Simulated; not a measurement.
## Notes on AgCNO

```
N Ag O C
1.0
     5.56015    0.00000    0.00000
     0.00000    6.47346    0.00000
     0.00000    0.00000    3.47039
N Ag O C
2 2 2 2
Direct
  0.78650 0.25000 0.22110
  0.21350 0.75000 0.77890
  0.00000 0.00000 0.00000
  0.00000 0.50000 0.00000
  0.37720 0.25000 0.44150
  0.62280 0.75000 0.55850
  0.57920 0.25000 0.32590
  0.42080 0.75000 0.67410
```

The numbers come from plane-wave PAW DFT: r2SCAN, no spin polarisation, 500 eV, 5×4×7 Γ-centred k points, fermi-dirac occupations (width 0.1 eV). Nothing was relaxed.

**Charges.** Bader charges in e: Ag +0.66, C +2.04, N -1.45, O -1.25. In the mean C gives up most and N takes most.
**Formation energy.** -0.28 eV an atom against the elements' usual phases (free molecules for gases, crystals otherwise, with no correction for O₂ or N₂), so it is bound against them; other compounds may still compete. Relaxing would lower it.
**Electronic structure.** The gap is 3.17 eV, indirect (the least direct gap found is 3.31 eV). A semilocal functional usually gives too small a gap.
**Band edges.** Within 0.7 eV of the edges, the states project mainly on Ag d (47 %), N p (23 %) and O p (15 %) below the gap and on Ag s (50 %) and N s (14 %) above it.
**Forces.** The largest is on O5 (and as large on other atoms): 0.50 eV/Å, components (0.47, 0.00, -0.19). It makes 2° with the line to a nearest neighbour, C7 at 1.19 Å, pointing towards it.

Origin: a database entry at a rescaled volume.

Time and hardware: the run behind this (8 atoms in its input) took 95 s of wall time on one thread (processor not recorded). The program was a development build.
